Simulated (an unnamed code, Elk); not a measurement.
## Where the states of LiPb lie

```xyz
2
Lattice="3.5220 0.0000 0.0000 0.0000 3.5220 0.0000 0.0000 0.0000 3.5220" Properties=species:S:1:pos:R:3 pbc="T T T"
Li    1.7610    1.7610    1.7610
Pb    0.0000    0.0000    0.0000
```

The cell is COD entry 1522614, as deposited and not checked against the literature; nothing was relaxed. It is an old determination, and later ones may differ.

Spin–orbit coupling is left out, though it moves levels of the heavy atoms by tenths of an eV or more.

Computed with DFT, PBE, all-electron APW+lo, Dirac cores, scalar-relativistic bands (Elk 11.2.3 with local patches).

Settings: a Γ-centred 8×8×8 k mesh, Fermi–Dirac smearing of 0.0816 eV, R·Kmax = 8 on the mean sphere radius, lmax = 10, no spin polarisation; the unnamed code's LAPW agrees with Elk's plain run of this crystal in finding no gap (where the two part, Elk's levels and gaps are left out).

Question: Which of the resolved shells contributes most within 0.3 eV of the Fermi level?

Answer: Pb p, with 35 % of all states there; Pb s follows with 7 %.

Question: Tabulate the density of states.

Answer: States per eV and cell, averaged over 0.4 eV, from -5.9 to 3.9 eV, with energies (bin centres) from the Fermi level; empty bins are left out. The partial columns, the largest 3 alone, are parts inside the muffin-tin spheres by angular momentum, or the part between the spheres (interstitial), summed over atoms of an element.
| E (eV) | total | interstitial | Pb p | Pb s |
| --- | --- | --- | --- | --- |
| -5.8 | 0.02 | 0.00 | 0.00 | 0.02 |
| -3.9 | 0.07 | 0.04 | 0.02 | 0.00 |
| -3.5 | 0.30 | 0.19 | 0.10 | 0.00 |
| -3.1 | 0.59 | 0.35 | 0.20 | 0.01 |
| -2.7 | 0.89 | 0.53 | 0.31 | 0.01 |
| -2.3 | 0.99 | 0.57 | 0.35 | 0.01 |
| -2.0 | 0.99 | 0.56 | 0.35 | 0.02 |
| -1.6 | 0.92 | 0.51 | 0.32 | 0.03 |
| -1.2 | 0.84 | 0.45 | 0.30 | 0.04 |
| -0.8 | 0.88 | 0.47 | 0.31 | 0.05 |
| -0.4 | 0.78 | 0.41 | 0.27 | 0.05 |
| 0.0 | 0.69 | 0.35 | 0.24 | 0.05 |
| 0.4 | 0.61 | 0.31 | 0.21 | 0.05 |
| 0.7 | 0.62 | 0.31 | 0.22 | 0.04 |
| 1.1 | 0.70 | 0.35 | 0.26 | 0.04 |
| 1.5 | 0.69 | 0.34 | 0.26 | 0.04 |
| 1.9 | 0.71 | 0.36 | 0.26 | 0.04 |
| 2.3 | 0.82 | 0.43 | 0.28 | 0.03 |
| 2.7 | 1.04 | 0.59 | 0.28 | 0.02 |
| 3.1 | 1.11 | 0.65 | 0.27 | 0.01 |
| 3.4 | 1.05 | 0.62 | 0.26 | 0.01 |
| 3.8 | 0.96 | 0.57 | 0.24 | 0.01 |

Wall time of the runs with 2 atoms in the input: unnamed code, 16 s on one thread (processor not recorded). The unnamed code was a development build.
